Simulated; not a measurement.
MnPt: the effect of functional

Crystal: MnPt.

```
CELL_PARAMETERS angstrom
2.79175 0.00000 0.00000
0.00000 2.79175 0.00000
0.00000 0.00000 3.61053
ATOMIC_POSITIONS crystal
Pt 0.50000 0.50000 0.50000
Mn 0.00000 0.00000 0.00000
```

The cell isn't the ideal one: volume scaled by 0.96.

Alike in all runs:

| Property | Result |
| --- | --- |
| Program | unnamed code |
| Task | single point |
| Potentials or basis | built-in PAW |
| k mesh | 9 × 9 × 7 |
| Occupations | fermi-dirac, width 0.05 eV |
| Spin | collinear spin, ferromagnetic start |
| Starting moments | [0.0, 4.0] μB |

```csv
functional,cutoff,pressure (GPa),moment (μB)
LDA,420 eV (not typed: the program's choice for these potentials),?,?
PBEsol,420 eV (not typed: the program's choice for these potentials),2.7,3.99
r2SCAN,500 eV (not typed: the program's choice for these potentials),13.6,4.37
```

**Question.** What does the run with functional LDA give?

**Answer.** Pressure -5.3 GPa; moment 3.85 μB.

Caveats: the PAW data sets come from PBE, with cores solved anew for the run's functional, which leaves a small shift of forces and pressure; the magnetic or orbital state may not be the lowest (some runs).

Wall-clock times with 2 atoms in the input: LDA single point, 5.6 s; PBEsol single point, 5.9 s; r2SCAN single point, 13 s. They ran on 2 threads of AMD EPYC (Zen 3). This isn't a like-for-like benchmark. The hosts were shared, and the program was a development build.
